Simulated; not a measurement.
Input of a run:

input.yaml

```yaml
crystal:
  lattice:
    - [2.7099397941, 0.0, 0.0]
    - [0.0, 2.7099397941, 0.0]
    - [0.0, 0.0, 3.57832]
  atoms:
    - { symbol: Pt, position: [0.0, 0.0, 0.0] }
    - { symbol: Ni, position: [0.5, 0.5, 0.5], spin: 1.0, spin_axis: [0.707107, 0.707107, 0.0] }
kpoints:
  mp_grid: { grid: [8, 8, 6] }
  band_path:
    path:
      - [0.0, 0.0, 0.0]
      - [0.0, 0.5, 0.0]
      - [0.5, 0.5, 0.0]
      - [0.0, 0.0, 0.0]
      - [0.0, 0.0, 0.5]
      - [0.0, 0.5, 0.5]
      - [0.5, 0.5, 0.5]
      - [0.0, 0.0, 0.5]
    npoints: 10
scf:
  occupations: { method: fermi_dirac, width: 0.05 }
hamiltonian:
  xc: pbesol
  pseudopotentials: { kind: all_electron, lapw: { basis_error: 0.001 } }
magnetization:
  noncollinear: true
  spin_orbit: true
output:
  forces: true
  stress: true
  eigenvalues: true
```

Potentials or basis: all-electron LAPW, relativistic spinors.

Command:

```sh
$ dft run input.yaml --threads 2 --pin off --max-ram 6144MiB --backend cpu --events-out ev --progress --plain --runs-dir out
```

Problem. What does it give for the absolute moment?

Solution. 1.00 μB per cell.

Problem. What does it give for the band gap along the path?

Solution. None (metal or under the smearing width).

Levels at the corners of the path, in eV from the Fermi level:
| point | band 57 | band 58 | band 59 | band 60 | band 61 | band 62 | band 63 | band 64 |
| --- | --- | --- | --- | --- | --- | --- | --- | --- |
| Γ | -0.33 | -0.13 | 0.00 | 0.19 | 0.67 | 0.72 | 2.79 | 2.82 |
| X | -1.37 | -1.15 | -1.13 | -0.82 | 0.28 | 0.80 | 2.29 | 2.46 |
| M | 0.58 | 0.63 | 0.95 | 0.95 | 0.98 | 1.13 | 1.87 | 1.87 |
| Γ | -0.33 | -0.13 | 0.00 | 0.19 | 0.67 | 0.72 | 2.79 | 2.82 |
| Z | -1.60 | -1.24 | -1.20 | -0.99 | -0.98 | -0.54 | -0.50 | -0.37 |
| R | -0.27 | -0.10 | -0.09 | -0.09 | -0.03 | 0.24 | 0.40 | 0.58 |
| A | -0.69 | -0.03 | 0.76 | 0.98 | 6.09 | 6.12 | 7.11 | 7.27 |
| Z | -1.60 | -1.24 | -1.20 | -0.99 | -0.98 | -0.54 | -0.50 | -0.37 |

Caveat: the k mesh is thin for a metal, which can move the energy by tens of meV per atom; the magnetic state may not be the lowest.

The PBEsol band structure with spin-orbit coupling behind this (2 atoms in its input) took 6.5 min of wall time on 2 threads of Arm Neoverse V1, with a peak memory of 1.2 GiB. The host was shared, and the program was a development build.
